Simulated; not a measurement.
CaF2:

```xyz
3
Lattice="3.7496 0.0000 0.0000 0.0000 3.7496 0.0000 0.0000 0.0000 3.0229" Properties=species:S:1:pos:R:3 pbc="T T T"
Ca    0.0000    0.0000    1.5114
F     1.8748    0.0000    0.0000
F     0.0000    1.8748    0.0000
```

The cell comes from a database or a generator and needn't be the stable form of this composition.

Base run:

- Program: an electronic-structure code
- Functional: LDA
- Potentials or basis: built-in PAW
- Cutoff: 420 eV (not typed: the program's choice for these potentials)
- k mesh: 7 × 7 × 9
- Occupations: fermi-dirac, width 0.05 eV
- Spin: no spin polarisation

Its results: band gap on the k mesh 4.96 eV, indirect (least direct gap 5.51 eV); pressure -8.1 GPa.

After a change of settings the same cell gave: band gap on the k mesh 5.10 eV, indirect (least direct gap 5.64 eV); pressure -3.9 GPa. Which change was it?
A. functional from LDA to r2SCAN; cutoff from 420 eV (not typed: the program's choice for these potentials) to 500 eV (not typed: the program's choice for these potentials)
B. functional from LDA to PBEsol
C. functional from LDA to PBE0; k mesh from 7 × 7 × 9 to 4 × 4 × 6

B.

PBEsol binds less tightly than LDA, so the same cell stands under more pressure.

Caveats: the k mesh misses the band edges, so the gap on the mesh is wider than the one along the path; the PAW data sets come from PBE, with cores solved anew for the run's functional, which leaves a small shift of forces and pressure.

Runs at the PBE level aren't shown here.

Wall time of the runs with 3 atoms in the input: PBEsol band structure, 4.8 s on one thread; LDA band structure, 5.8 s on one thread; r2SCAN band structure, 8.3 s on one thread; PBE0 band structure, 2.1 min on 2 threads. They ran on Intel Xeon at 2.3 GHz or Intel Xeon at 2.7 GHz. Each time covers all that its run computed. The hosts were shared with other jobs. The program was a development build.
